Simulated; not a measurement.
# LaIr2Si2 (ThCr2Si2 type): from the first guess to the electronic structure

Aim: bring LaIr2Si2 (ThCr2Si2 type) to zero pressure, then compute its bands, density of states and charges.

Computed with an electronic-structure code (DFT PBE, scalar-relativistic, plane waves, PAW, unless a step's input says otherwise).

2 further runs of the same task are left out: 2 that didn't finish.

**What was measured.**

“Superconductivity in the YIr2Si2 and LaIr2Si2 Polymorphs”, 2012, arxiv:1205.6667 reports, for a powder of LaIr2Si2 at 300 K: lattice constant a 4.1111 ± 0.0001 Å; lattice constant c 10.3001 ± 0.0003 Å.

The results are compared with them further down.

**1. The system as given**

The structure is tetragonal, space group I4/mmm (No. 139). Conventional cell: a = 4.046 Å, b = 4.046 Å, c = 10.596 Å, α = 90.00°, β = 90.00°, γ = 90.00°. La (site symmetry 4/mmm) has 8 Si at 3.16 Å and 8 Ir at 3.33 Å as nearest neighbours. Around Ir (site symmetry -4m2) lie 4 Si at 2.41 Å. Si (site symmetry 4mm) has 4 Ir at 2.41 Å and 1 Si at 2.67 Å and 4 La at 3.16 Å as nearest neighbours.

Coordinates:

```xyz
5
Lattice="-2.0231 2.0231 5.2982 2.0231 -2.0231 5.2982 2.0231 2.0231 -5.2982" Properties=species:S:1:pos:R:3 pbc="T T T"
La    0.0000    0.0000    0.0000
Ir    0.0000    2.0231    2.6491
Ir    2.0231    0.0000    2.6491
Si    0.0000    0.0000    3.9630
Si    0.0000    0.0000    6.6333
```

**2. Full relaxation**

input.yaml reads:

```yaml
crystal:
  lattice:
    - [-2.023115074, 2.023115074, 5.2981577928]
    - [2.023115074, -2.023115074, 5.2981577928]
    - [2.023115074, 2.023115074, -5.2981577928]
  atoms:
    - { symbol: La, position: [0.0, 0.0, 0.0] }
    - { symbol: Ir, position: [0.75, 0.25, 0.5] }
    - { symbol: Ir, position: [0.25, 0.75, 0.5] }
    - { symbol: Si, position: [0.374, 0.374, 0.0] }
    - { symbol: Si, position: [0.626, 0.626, 0.0] }
basis:
  ecutwfc: 420
  ecutrho_ratio: 4
kpoints:
  mp_grid: { grid: [10, 10, 10] }
hamiltonian:
  xc: pbe
scf:
  occupations: { method: gaussian, width: 0.05 }
output:
  forces: true
  stress: true
  eigenvalues: true
relax:
  f_tol: 0.01
  max_steps: 60
  cell: { stress_tol: 0.04 }
```

On the command line:

```bash
$ dft run input.yaml --threads 4 --pin off --max-ram 7168MiB --backend cpu --events-out ev --progress --plain --runs-dir out
```

Output:

```text
Warning: RAYON_NUM_THREADS=4 ignored (pool sized by the plan → 4); use --threads N
basis.fft_grid_basis auto: the FFT boxes are laid along the combinations [[1, 0, 1], [0, 1, 1], [0, 0, 1]] of the cell's own vectors, 4.046, 4.046 and 6.021 Å long. The dense box has 30×30×45 points. Along the cell's own vectors, as sized, it would have 45×45×45, 2.25 times as many. Of the 16 symmetry operations that the crystal satisfies within crystal.symmetry.tolerance (time reversal apart; of a slab, those that keep its plane) the dense box along the cell's own vectors carries 16, and the one as laid loses 12 of those. basis.fft_grid_basis: typed keeps the cell's own vectors: state it where this run's energies or levels are differenced outside the engine with another run's, or held beside a run that keeps those vectors.
Engine: dft, aarch64-unknown-linux-gnu
Pseudopotentials: kind: paw
Pseudopotential: La, paw, valence charge 11, recommended cutoff 420 eV (normal), La.paw
Pseudopotential: Ir, paw, valence charge 17, recommended cutoff 420 eV (normal), Ir.paw
Pseudopotential: Si, paw, valence charge 4, recommended cutoff 420 eV (normal), Si.paw
Functional definition: PBE
  parameter kappa = 0.804
  parameter beta = 0.06672455060314922
  exchange = pbe_x(kappa = kappa, mu = beta*pi^2/3)
  correlation = pbe_c(beta = beta)
Crystal: 5 atoms, lattice volume = 86.741 Å³
Basis set: ecut = 420 eV, 1685 PW (Γ), FFT grids on a1+a3, a2+a3, a3, exchange–correlation on 60×60×90 points (8 copies of the dense FFT grid, shifted against one another)
Bands: 32, of which v1, the nominal top of the filled ones, is band 27 counted from 1 (26 counted from 0)
Symmetry: 16 space group operations
Space group: I4/mmm (ITA 139), of the structure as read, at distance tolerance 4.4e-5 Å
k-points: 102 of 1000
Non-local potential: La, projectors of the file, l = 0: 3, l = 1: 2, l = 2: 2, l = 3: 3
Non-local potential: Ir, projectors of the file, l = 0: 3, l = 1: 2, l = 2: 2, l = 3: 1
Non-local potential: Si, projectors of the file, l = 0: 2, l = 1: 2, l = 2: 2
PAW form: soft (Blöchl's): semilocal exchange-correlation on the pseudo side does not see the compensation charge
PAW one-centre angular grid: La, 590 points (default); XC on 64 Gauss nodes
PAW one-centre angular grid: Ir, 590 points (default); XC on 64 Gauss nodes
PAW one-centre angular grid: Si, 110 points (default); XC on 64 Gauss nodes
Initial density: superposition of atomic densities (neutral atoms: chi_scale 0, normalization atom), corrected by the library's trained network
Initial wavefunctions: pseudopotential atomic-orbital guess
Functional: x = pbe(κ = 0.804, μ = 0.2195149727645171), c = pbe(β = 0.06672455060314922)
SCF iter   1: F=—  HF=-31397.399032 eV  |F-HF|=—  |Δ(HF+E_count)|=         —  Δρ=3.24e-3  dr2=1.39e-2  ethr=1.77e-3  ⟨swp⟩=5.8  Hψ=12710  notcnv=0
preconditioner: auto → Kerker (q_TF=auto, 2.513 Å⁻¹)  [metal: Δε(μ)=0.020 eV  Ē_g=7.963 eV  σ=0.050 eV  W_gap=0.21  n_scr=32 (ndim 8)  ℏωp=23.6 eV  f_vac=0.000  D(μ)=2.76/eV (n_scr^D=24)]
SCF iter   2: F=—  HF=-31397.398169 eV  |F-HF|=—  |Δ(HF+E_count)|=   8.62e-4  Δρ=1.39e-3  dr2=1.14e-3  ethr=2.63e-5  ⟨swp⟩=2.0  Hψ=6744  notcnv=0  defer=4
SCF iter   3: F=—  HF=-31397.398314 eV  |F-HF|=—  |Δ(HF+E_count)|=   1.44e-4  Δρ=7.02e-4  dr2=3.74e-4  ethr=2.15e-6  ⟨swp⟩=1.3  Hψ=3236  notcnv=0  defer=4
SCF iter   4: F=—  HF=-31397.398333 eV  |F-HF|=—  |Δ(HF+E_count)|=   1.97e-5  Δρ=1.02e-4  dr2=8.24e-6  ethr=7.06e-7  ⟨swp⟩=2.0  Hψ=4609  notcnv=0  defer=4
SCF iter   5: F=—  HF=-31397.398337 eV  |F-HF|=—  |Δ(HF+E_count)|=   3.97e-6  Δρ=1.95e-5  dr2=5.03e-7  ethr=1.56e-8  ⟨swp⟩=2.0  Hψ=5680  notcnv=0  defer=4
SCF iter   6: F=-31397.398337 eV  HF=-31397.398337 eV  |F-HF|=4.22e-8  |Δ(HF+E_count)|=   4.81e-8  Δρ=5.18e-6  dr2=5.70e-8  ethr=1.89e-10  ⟨swp⟩=9.7  Hψ=14768  notcnv=0
SCF 1 converged in 6 iterations: F = -31397.398337 eV  dr2 = 5.70e-8
relax step   1: F+E_penalty+E_count = -31397.39833746 eV  Δ(F+E_penalty+E_count) = +0.000e0 eV  max|allowed force component| = 3.321e-1 eV/Å  Δτ_max = 0.0000 Å  P = +4.812 GPa  Ω = 86.741 Å³  (6 SCF iters, dr2 threshold 1.00e-7 eV, accepted)
Crystal: 5 atoms, lattice volume = 91.915 Å³
Basis set: ecut = 420 eV, 1761 PW (Γ), FFT grids on a1+a3, a2+a3, a3, exchange–correlation on 60×60×90 points (8 copies of the dense FFT grid, shifted against one another)
Initial density: handed on by an earlier stage of this run
Initial wavefunctions: those handed on with the density
iter 1 solved again at ethr=3.18e-4 eV; its pass at ethr=3.10e-3 eV (dr2=1.69e-1 eV) is discarded
SCF iter   1: F=—  HF=-31397.396813 eV  |F-HF|=—  |Δ(HF+E_count)|=         —  Δρ=1.06e-2  dr2=1.69e-1  ethr=3.18e-4  ⟨swp⟩=1.9  Hψ=24529  notcnv=0
preconditioner: auto → Kerker (q_TF=auto, 2.489 Å⁻¹)  [metal: Δε(μ)=0.018 eV  Ē_g=7.869 eV  σ=0.050 eV  W_gap=0.20  n_scr=32 (ndim 8)  ℏωp=22.9 eV  f_vac=0.000  D(μ)=2.87/eV (n_scr^D=22)]
SCF iter   2: F=—  HF=-31397.373279 eV  |F-HF|=—  |Δ(HF+E_count)|=   2.35e-2  Δρ=5.24e-3  dr2=4.20e-2  ethr=3.18e-4  ⟨swp⟩=2.6  Hψ=3977  notcnv=0
SCF iter   3: F=—  HF=-31397.366169 eV  |F-HF|=—  |Δ(HF+E_count)|=   7.11e-3  Δρ=9.03e-4  dr2=1.10e-3  ethr=7.92e-5  ⟨swp⟩=2.1  Hψ=5056  notcnv=0
SCF iter   4: F=—  HF=-31397.365899 eV  |F-HF|=—  |Δ(HF+E_count)|=   2.71e-4  Δρ=2.55e-4  dr2=1.68e-4  ethr=2.07e-6  ⟨swp⟩=2.2  Hψ=5694  notcnv=0
SCF iter   5: F=—  HF=-31397.365881 eV  |F-HF|=—  |Δ(HF+E_count)|=   1.74e-5  Δρ=7.24e-5  dr2=8.21e-6  ethr=3.16e-7  ⟨swp⟩=2.1  Hψ=4777  notcnv=0
SCF iter   6: F=-31397.365879 eV  HF=-31397.365879 eV  |F-HF|=8.38e-8  |Δ(HF+E_count)|=   1.73e-6  Δρ=1.46e-5  dr2=2.69e-7  ethr=9.43e-10  ⟨swp⟩=7.9  Hψ=21201  notcnv=0
the search or the solves at the SCF's close seem to have found levels that the self-consistency loop had missed (the run counts 1). By its estimate they hold under 1e-12 electrons; where the run keeps them, the occupations were computed again with them
SCF 2 converged in 6 iterations: F = -31397.365879 eV  dr2 = 2.69e-7
relax step   2: F+E_penalty+E_count = -31397.36587938 eV  Δ(F+E_penalty+E_count) = +3.246e-2 eV  max|allowed force component| = 6.992e-1 eV/Å  Δτ_max = 0.0700 Å  P = -4.045 GPa  Ω = 91.915 Å³  energy of the carried Pulay correction = -1.275e-3 eV  (6 SCF iters, dr2 threshold 5.00e-7 eV, rejected (line search))
Crystal: 5 atoms, lattice volume = 89.249 Å³
Basis set: ecut = 420 eV, 1701 PW (Γ), FFT grids on a1+a3, a2+a3, a3, exchange–correlation on 60×60×90 points (8 copies of the dense FFT grid, shifted against one another)
iter 1 solved again at ethr=6.98e-5 eV; its pass at ethr=3.10e-3 eV (dr2=3.70e-2 eV) is discarded
SCF iter   1: F=—  HF=-31397.516421 eV  |F-HF|=—  |Δ(HF+E_count)|=         —  Δρ=5.41e-3  dr2=3.78e-2  ethr=6.98e-5  ⟨swp⟩=2.0  Hψ=21538  notcnv=0
preconditioner: auto → Kerker (q_TF=auto, 2.501 Å⁻¹)  [metal: Δε(μ)=0.008 eV  Ē_g=7.874 eV  σ=0.050 eV  W_gap=0.09  n_scr=32 (ndim 8)  ℏωp=23.3 eV  f_vac=0.000  D(μ)=2.58/eV (n_scr^D=14)]
SCF iter   2: F=—  HF=-31397.510671 eV  |F-HF|=—  |Δ(HF+E_count)|=   5.75e-3  Δρ=2.55e-3  dr2=8.22e-3  ethr=6.98e-5  ⟨swp⟩=2.1  Hψ=3963  notcnv=0
SCF iter   3: F=—  HF=-31397.509137 eV  |F-HF|=—  |Δ(HF+E_count)|=   1.53e-3  Δρ=4.84e-4  dr2=3.08e-4  ethr=1.55e-5  ⟨swp⟩=2.0  Hψ=4428  notcnv=0
SCF iter   4: F=—  HF=-31397.509067 eV  |F-HF|=—  |Δ(HF+E_count)|=   6.95e-5  Δρ=9.92e-5  dr2=2.38e-5  ethr=5.82e-7  ⟨swp⟩=2.1  Hψ=5808  notcnv=0
SCF iter   5: F=—  HF=-31397.509060 eV  |F-HF|=—  |Δ(HF+E_count)|=   7.03e-6  Δρ=2.82e-5  dr2=1.23e-6  ethr=4.49e-8  ⟨swp⟩=2.2  Hψ=4957  notcnv=0
SCF iter   6: F=—  HF=-31397.509060 eV  |F-HF|=—  |Δ(HF+E_count)|=   5.90e-7  Δρ=6.87e-6  dr2=6.26e-8  ethr=2.32e-9  ⟨swp⟩=2.0  Hψ=5493  notcnv=0
SCF iter   7: F=—  HF=-31397.509060 eV  |F-HF|=—  |Δ(HF+E_count)|=   7.58e-9  Δρ=1.41e-6  dr2=1.78e-9  ethr=1.18e-10  ⟨swp⟩=2.1  Hψ=5545  notcnv=0
SCF iter   8: F=—  HF=-31397.509060 eV  |F-HF|=—  |Δ(HF+E_count)|=  2.55e-11  Δρ=2.66e-7  dr2=6.24e-11  ethr=3.36e-12  ⟨swp⟩=2.0  Hψ=5616  notcnv=0
SCF iter   9: F=-31397.509060 eV  HF=-31397.509060 eV  |F-HF|=3.64e-12  |Δ(HF+E_count)|=    0.00e0  Δρ=5.66e-8  dr2=2.44e-12  ethr=1.00e-12  ⟨swp⟩=6.6  Hψ=15000  notcnv=0
the search or the solves at the SCF's close seem to have found levels that the self-consistency loop had missed (the run counts 1). By its estimate they hold under 1e-12 electrons; where the run keeps them, the occupations were computed again with them
SCF 3 converged in 9 iterations: F = -31397.509060 eV  dr2 = 2.44e-12
relax step   3: F+E_penalty+E_count = -31397.50905969 eV  Δ(F+E_penalty+E_count) = -1.107e-1 eV  max|allowed force component| = 9.712e-2 eV/Å  Δτ_max = 0.0282 Å  P = -0.189 GPa  Ω = 89.249 Å³  energy of the carried Pulay correction = -6.276e-4 eV  (9 SCF iters, accepted)
[... 13 lines left out ...]
relax step   4: F+E_penalty+E_count = -31397.51016261 eV  Δ(F+E_penalty+E_count) = -1.103e-3 eV  max|allowed force component| = 6.678e-2 eV/Å  Δτ_max = 0.0051 Å  P = +0.105 GPa  Ω = 88.984 Å³  energy of the carried Pulay correction = -5.621e-4 eV  (6 SCF iters, dr2 threshold 5.00e-7 eV, accepted)
[... 12 lines left out ...]
relax step   5: F+E_penalty+E_count = -31397.51056513 eV  Δ(F+E_penalty+E_count) = -4.025e-4 eV  max|allowed force component| = 1.368e-2 eV/Å  Δτ_max = 0.0051 Å  P = +0.100 GPa  Ω = 88.879 Å³  energy of the carried Pulay correction = -5.361e-4 eV  (6 SCF iters, dr2 threshold 2.79e-7 eV, accepted)
[... 12 lines left out ...]
relax step   6: F+E_penalty+E_count = -31397.51057832 eV  Δ(F+E_penalty+E_count) = -1.319e-5 eV  max|allowed force component| = 4.867e-5 eV/Å  Δτ_max = 0.0007 Å  P = +0.008 GPa  Ω = 88.912 Å³  energy of the carried Pulay correction = -5.442e-4 eV  (6 SCF iters, dr2 threshold 2.76e-8 eV, accepted)
Basis set: ecut = 420 eV, 1693 PW (Γ), FFT grids on a1+a3, a2+a3, a3, exchange–correlation on 60×60×80 points (8 copies of the dense FFT grid, shifted against one another)
Initial wavefunctions: pseudopotential atomic-orbital guess (no wavefunctions were taken with the density)
iter 1 solved again at ethr=2.52e-7 eV; its pass at ethr=3.10e-3 eV (dr2=1.34e-4 eV) is discarded
SCF iter   1: F=—  HF=-31397.511101 eV  |F-HF|=—  |Δ(HF+E_count)|=         —  Δρ=1.83e-4  dr2=1.19e-6  ethr=2.52e-7  ⟨swp⟩=3.8  Hψ=22582  notcnv=0
SCF iter   2: F=—  HF=-31397.511155 eV  |F-HF|=—  |Δ(HF+E_count)|=   5.38e-5  Δρ=9.26e-5  dr2=2.92e-7  ethr=2.24e-9  ⟨swp⟩=2.5  Hψ=5128  notcnv=0
SCF iter   3: F=—  HF=-31397.511176 eV  |F-HF|=—  |Δ(HF+E_count)|=   2.12e-5  Δρ=2.88e-6  dr2=1.65e-9  ethr=5.50e-10  ⟨swp⟩=2.8  Hψ=5924  notcnv=0
SCF iter   4: F=—  HF=-31397.511176 eV  |F-HF|=—  |Δ(HF+E_count)|=   1.13e-8  Δρ=3.90e-7  dr2=1.13e-10  ethr=3.12e-12  ⟨swp⟩=2.1  Hψ=5974  notcnv=0
iter 5 did not close the SCF: its close was put off for the readings that it lacked (scf_convergence_deferred on its scf_iter line)
SCF iter   5: F=-31397.511176 eV  HF=-31397.511176 eV  |F-HF|=2.18e-11  |Δ(HF+E_count)|=  3.64e-12  Δρ=7.75e-8  dr2=1.65e-11  ethr=1.00e-12  ⟨swp⟩=1.0  Hψ=3265  notcnv=0
iter 6 did not close the SCF: its close was put off for the readings that it lacked (scf_convergence_deferred on its scf_iter line)
SCF iter   6: F=-31397.511176 eV  HF=-31397.511176 eV  |F-HF|=1.46e-11  |Δ(HF+E_count)|=  1.82e-11  Δρ=2.36e-8  dr2=1.39e-12  ethr=1.00e-12  ⟨swp⟩=1.0  Hψ=3264  notcnv=0
iter 7 did not close the SCF: its close was put off for the readings that it lacked (scf_convergence_deferred on its scf_iter line)
SCF iter   7: F=-31397.511176 eV  HF=-31397.511176 eV  |F-HF|=3.64e-12  |Δ(HF+E_count)|=    0.00e0  Δρ=4.97e-9  dr2=1.96e-14  ethr=1.00e-12  ⟨swp⟩=1.0  Hψ=3265  notcnv=0
iter 8 did not close the SCF: its close was put off for the readings that it lacked (scf_convergence_deferred on its scf_iter line)
SCF iter   8: F=-31397.511176 eV  HF=-31397.511176 eV  |F-HF|=0.00e0  |Δ(HF+E_count)|=  1.46e-11  Δρ=1.42e-9  dr2=2.50e-15  ethr=1.00e-12  ⟨swp⟩=1.0  Hψ=3265  notcnv=0
SCF iter   9: F=-31397.511176 eV  HF=-31397.511176 eV  |F-HF|=7.28e-12  |Δ(HF+E_count)|=  1.46e-11  Δρ=2.93e-10  dr2=1.16e-16  ethr=1.00e-12  ⟨swp⟩=3.1  Hψ=8166  notcnv=0
SCF 7 converged in 9 iterations: F = -31397.511176 eV  dr2 = 1.16e-16
relax step   7: F+E_penalty+E_count = -31397.51117606 eV  Δ(F+E_penalty+E_count) = -5.977e-4 eV  max|allowed force component| = 2.990e-4 eV/Å  Δτ_max = 0.0000 Å  P = +0.007 GPa  Ω = 88.912 Å³  stress off target by 1.23e-2 GPa  SCF on the basis re-selected at this cell (its energy is not comparable with the rows above)  (9 SCF iters)
basis re-selected at this cell: Δ(F+E_penalty+E_count) = -5.977e-4 eV, ΔP = -0.001 GPa vs the last step (what re-selecting the basis moved, of the pressure what is left beyond the Pulay correction that the steps carried, after the strain that the cell walked since its last selection, with what the two solves' SCF thresholds leave and, on support functions, any second-order correction that the steps lacked; it is no measure of the basis error at this ecutwfc). The dense FFT grid was sized anew with the basis: this SCF ran on 30×30×40 points, the steps before it on 30×30×45, so part of this shift can come from that change (see relax.cell in the input reference). This SCF's stress stands 1.23e-2 GPa from its target on what of the cell is left free (relax.cell.stress_tol is 4.00e-2 GPa) and its largest allowed force component is 2.99e-4 eV/Å (relax.f_tol is 1.00e-2 eV/Å): within both
SCF converged after 9 iterations
Free energy (F): -31397.511176 eV
Harris-Foulkes:  -31397.511176 eV  (|F-HF|=7.28e-12)
Internal energy: -31397.507772 eV  (E = F + TS)
E sigma→0 (E₀):  -31397.509474 eV
Entropy (-TS):   -0.003404 eV (-0.681 meV/atom)
Fermi energy:    16.099576 eV
--- Per-component energies (eV) ---
  E_band       = -391.860453
  E_kinetic    = 1526.353415
  E_local      = -4344.309625  (includes V_loc(G=0)·N_el)
  E_nonlocal   = 290.365353
  E_hartree    = 1757.727757
  E_xc         = -789.795378
  E_vxc        = -846.810573  (∫ρ·V_xc dr)
  E_paw        = -24889.041955  (= ΣΔE_a)
  E_vpaw       = -532.914667  (= ΣTr[D̂ρ^β])
  E_aug_tail   = 0.000128  (compensation charges beyond the density's cutoff)
  E_ewald      = -4948.807468
  E_smearing   = -0.003404  (= −TS)
  E_closure    = -0.000000  (closes the sum)
  Σ components = -31397.511176   (vs F -31397.511176, Δ=0.00e0)
--- Forces (eV/Å), atoms counted from 1 ---
  atom   1  La     0.00000000     0.00000000    -0.00000000
  atom   2  Ir     0.00000000     0.00000000     0.00000000
  atom   3  Ir     0.00000000     0.00000000     0.00000000
  atom   4  Si     0.00000000    -0.00000000    -0.00029895
  atom   5  Si     0.00000000    -0.00000000     0.00029895
  max |Σ_I F_I| component: 4.86e-17 eV/Å
--- Stress (GPa, compression-positive) ---
        0.012260      -0.000000       0.000000
       -0.000000       0.012260       0.000000
        0.000000      -0.000000      -0.003401
  P = ⅓ Tr σ = 0.0070 GPa (0.070 kbar)
--- Band table (eV; the first three rows and the last of 102) ---
  k-point 0: bands = ["-76.2971", "-76.2818", "-33.3529", "-33.3529", "-33.1775", "-33.1775", "-33.0911", "-33.0526", "-16.1570", "-0.0409", "0.1215", "0.1215", "4.8262", "7.5940", "9.4141", "10.8260", "11.1398", "11.1398", "13.0756", "13.2347", "13.2347", "13.5223", "14.0669", "14.8544", "14.8621", "14.8621", "15.3512", "16.5156", "17.5385", "17.5385", "18.4773", "18.5019"]
  k-point 1: bands = ["-76.2963", "-76.2825", "-33.3550", "-33.3348", "-33.1966", "-33.1759", "-33.0892", "-33.0544", "-16.1521", "-0.0319", "0.0578", "0.0894", "5.0674", "7.6607", "9.6069", "10.7312", "11.1821", "11.2830", "12.4656", "12.6440", "13.6123", "13.8094", "14.0419", "14.5081", "14.6122", "14.8687", "15.3942", "16.7034", "16.9580", "17.7338", "18.4974", "18.5414"]
  k-point 2: bands = ["-76.2944", "-76.2844", "-33.3605", "-33.2871", "-33.2464", "-33.1718", "-33.0842", "-33.0591", "-16.1395", "-0.0751", "-0.0091", "0.0066", "5.6762", "7.8263", "9.7429", "10.7234", "11.4736", "11.5139", "11.6796", "12.0172", "13.4733", "13.8069", "14.0130", "14.0992", "14.1021", "14.9667", "15.5169", "16.4088", "16.9108", "18.1060", "18.5196", "18.6284"]
  k-point 101: bands = ["-76.2971", "-76.2818", "-33.3529", "-33.3529", "-33.1776", "-33.1776", "-33.0913", "-33.0525", "-16.1528", "-0.2103", "0.1353", "0.1353", "5.9883", "6.4086", "9.9069", "10.8419", "10.8419", "10.8504", "11.8669", "12.5403", "12.9734", "12.9734", "14.9167", "15.7414", "15.7414", "15.7870", "16.5154", "17.6062", "18.0620", "18.2110", "18.2820", "18.2820"]
--- Relaxed structure (6 steps of the walk, 5 accepted, 1 SCFs on fresh bases) ---
  F+E_penalty+E_count = -31397.51117606 eV   max|allowed force component| = 2.990e-4 eV/Å   (the final SCF, on the basis selected at the relaxed cell)
  cell:  # Å, volume = 88.9118 Å³
    - [-2.0707252309308304, 2.0707252309308304, 5.183874353246229]
    - [2.0707252309308304, -2.0707252309308304, 5.183874353246229]
    - [2.0707252309308304, 2.0707252309308304, -5.183874353246229]
  atoms:
    - { symbol: La, position: [2.0463757684961644e-20, 2.0463757684961614e-20, -3.9826249044478653e-35] }
    - { symbol: Ir, position: [0.7500000000000001, 0.24999999999999994, 0.5000000000000001] }
    - { symbol: Ir, position: [0.24999999999999994, 0.7500000000000001, 0.5000000000000001] }
    - { symbol: Si, position: [0.3723637246819074, 0.3723637246819074, -9.346031986719445e-36] }
    - { symbol: Si, position: [0.6276362753180925, 0.6276362753180925, 2.4702345330362464e-36] }
```

Wall time 36 s (4 threads of Arm Neoverse V1, shared host); peak memory 0.6 GiB.

Relaxation path:

```
step  energy from step 1 (meV/atom)  largest force component (eV/Å)  pressure (GPa)  volume (Å³/atom)
   1                            0.0                           0.332            4.81            17.348
   2                            6.5                           0.699           -4.04            18.383
   3                          -22.1                           0.097           -0.19            17.850
   4                          -22.4                           0.067            0.10            17.797
   5                          -22.4                           0.014            0.10            17.776
   6                          -22.4                           0.000            0.01            17.782
   7                          -22.6                           0.000            0.01            17.782
```

Step 1 is the start. Step 2 was tried and not accepted. Step 7 repeats the geometry before it on a plane-wave basis chosen anew for the final cell, which shifts the energy by -0.1 meV/atom.

Read off: volume 17.782 Å³/atom, pressure 0.01 GPa, metallic.

**3. The cell, before and after**

The cell before and after:

| cell as typed | before | after | change |
| --- | --- | --- | --- |
| a (Å) | 6.021 | 5.954 | -1.1 % |
| b (Å) | 6.021 | 5.954 | -1.1 % |
| c (Å) | 6.021 | 5.954 | -1.1 % |
| α (°) | 140.73 | 139.29 | -1.44° |
| β (°) | 140.73 | 139.29 | -1.44° |
| γ (°) | 56.74 | 58.93 | +2.19° |
| volume (Å³/atom) | 17.348 | 17.782 | +2.5 % |
| shortest distance (Å) | 2.412 | 2.428 | +0.7 % |
| space group | I4/mmm | I4/mmm | same |

(Continued in part 2 of 2.)
